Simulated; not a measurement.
SrHfO3, a database entry at a rescaled volume

```yaml
crystal:
  lattice:
    - [4.14175, 0.00000, 0.00000]
    - [0.00000, 4.14175, 0.00000]
    - [0.00000, 0.00000, 4.14175]
  atoms:
    - { symbol: O, position: [0.50000, 0.00000, 0.00000] }
    - { symbol: O, position: [0.00000, 0.50000, 0.00000] }
    - { symbol: O, position: [0.00000, 0.00000, 0.50000] }
    - { symbol: Sr, position: [0.50000, 0.50000, 0.50000] }
    - { symbol: Hf, position: [0.00000, 0.00000, 0.00000] }
```

Level: PBE, no spin polarisation; 420 eV; 6×6×6 Γ-centred mesh; fermi-dirac occupations (width 0.1 eV); the program, fixed geometry.

- Contacts: O–Hf at 2.07 Å: least valence density 0.74 e/Å³ and ELF 0.20 there. Sr–O at 2.93 Å: least valence density 0.10 e/Å³ and ELF 0.05 there, a closed-shell (ionic or weak) contact. Both are smooth PAW fields, read partly inside the augmentation spheres.
- Electronic structure: The gap is 3.79 eV, indirect (the least direct gap found is 4.01 eV).
- Charges: Bader charges in e: Sr +1.61, Hf +2.59, O -1.40. In the mean Hf gives up most and O takes most.
- Stress: The pressure is 1.0 GPa (compression positive), so with the atoms held at these fractions the cell would first expand.
- Band edges: Within 0.7 eV of the edges, the states project mainly on O p (96 %) below the gap and on Hf d (86 %) above it.

Origin: a database entry at a rescaled volume.

Cost: the run behind this (5 atoms in its input) took 52 s of wall time on one thread of Arm Neoverse V1, with a peak memory of 0.43 GiB. Command: `dft run input.yaml --threads 1 --pin off --max-ram 2560MiB --backend cpu --events-out ev --progress --plain --runs-dir out`. The host was shared, and the program was a development build.
